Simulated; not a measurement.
## ²³Na NMR of the central transition in Na3VH6O7

Cell: a computed structure from the Materials Project (it need not be an observed phase), its atoms then relaxed with PBE in this cell.

Space group R3:H (No. 146); a = 8.5624, c = 7.8195 Å, γ = 120.00°.

```
site  Wyckoff  site symmetry       x       y       z
  Na       9b              1  0.2123  0.9829  0.4068
   V       3a             3.  0.0000  0.0000  0.9977
  H5       9b              1  0.1669  0.2031  0.7161
  H8       9b              1  0.3220  0.3405  0.5966
 O11       3a             3.  0.0000  0.0000  0.2160
 O12       9b              1  0.4225  0.8833  0.5816
 O15       9b              1  0.2301  0.2094  0.6059
```

One atom of each set is listed; the run and its k-mesh use a cell of 17 atoms with edges of 5.59, 5.59, 5.59 Å.

All values are calculated (DFT, PBE, plane waves and PAW, scalar-relativistic, 420 eV cutoff, Γ-centred 5×5×5 k-points, Fermi–Dirac smearing 0.02 eV), not measured.

²³Na has I = 3/2 and Q = 104.0 mb (Pyykkö 2018); at 18.8 T its Larmor frequency is ν₀ = 211.9 MHz. Only the quadrupole interaction is simulated: positions count from each site's isotropic chemical shift, and J coupling is left out, as are shift anisotropy and dipolar coupling, which fast spinning averages.

Question: What does the ²³Na spectrum (fast magic-angle spinning) show for each site?

Answer: 

```json
{"site": "Na", "first shell": "6 O at 2.33–2.72 Å", "C_Q (MHz)": "-2.00", "η": "0.22", "P_Q (MHz)": "2.01", "δ_QIS (ppm)": "-2.25", "breadth (kHz)": "1.08"}
```

δ_QIS = −(ν_Q²/30ν₀²)[I(I+1) − 3/4](1 + η²/3) × 10⁶ ppm with ν_Q = 3|C_Q|/[2I(2I−1)]; it falls as 1/B₀² in ppm, and the breadth as 1/B₀ in kHz.

Run time: the run behind this (17 atoms in its input) took 2.7 min (wall time) on one thread of Intel Xeon Platinum 8259CL (Skylake/Cascade Lake). Command: `dft run input.yaml --threads 1 --pin off --max-ram 2560MiB --backend cpu --events-out ev --progress --plain --runs-dir out`. The host was shared, so the time is rough. The program was a development build.
